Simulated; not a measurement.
ZnSiP2:

```
CELL_PARAMETERS angstrom
-2.68670 2.68670 5.23003
2.68670 -2.68670 5.23003
2.68670 2.68670 -5.23003
ATOMIC_POSITIONS crystal
Zn 0.75000 0.25000 0.50000
Zn 0.00000 0.00000 0.00000
P 0.14230 0.62500 0.01730
P 0.60770 0.12500 0.98270
P 0.87500 0.85770 0.48270
P 0.37500 0.39230 0.51730
Si 0.25000 0.75000 0.50000
Si 0.50000 0.50000 0.00000
```

The cell is a database's computed one.

| Item | Value |
| --- | --- |
| Program | unnamed code |
| Task | relaxation of cell and atoms |
| Functional | PBE |
| Potentials or basis | PseudoDojo stringent (PBE files) |
| Cutoff | 1143 eV |
| Density cutoff | 4572 eV |
| k mesh | 7 × 7 × 7 |
| Occupations | fermi-dirac, width 0.05 eV |
| Spin | no spin polarisation |

At the start: volume 18.88 Å³/atom.

Question: Where does the relaxation end?

Answer: It ends after 4 steps and the volume is 19.33 Å³/atom (+2.4 %); space group I-42d (No. 122, to 0.05 Å).

The path:
```csv
step,energy change (eV),largest force (eV/Å),volume (Å³)
1,0.0000,0.0621,151.01
2,-0.0219,0.0154,153.40
3,-0.0249,0.0021,154.66
4,-0.0250,0.0021,154.66
```

Final structure:
```xyz
8
Lattice="-2.7089 2.7089 5.2691 2.7089 -2.7089 5.2691 2.7089 2.7089 -5.2691" Properties=species:S:1:pos:R:3 pbc="T T T"
Zn    0.0000    2.7089    2.6345
Zn    0.0000    0.0000    0.0000
P     1.3544   -1.2617    3.9518
P     1.3544    3.9705   -1.3173
P     1.2617    1.3544    6.5864
P     1.4472    1.3544    1.3173
Si    2.7089    0.0000    2.6345
Si    0.0000    0.0000    5.2691
```

Caveat: the plane-wave basis is chosen anew once the cell has moved, so the energies of steps on either side of that aren't comparable.

Timing: the PBE cell relaxation behind this (8 atoms in its input) needed 2.2 min of wall time on 4 threads of Arm Neoverse V1, with a peak memory of 1.4 GiB. Command: `dft run input.yaml --threads 4 --pin off --max-ram 11264MiB --backend cpu --events-out ev --progress --plain --runs-dir out`. The host was shared, and the program was a development build.
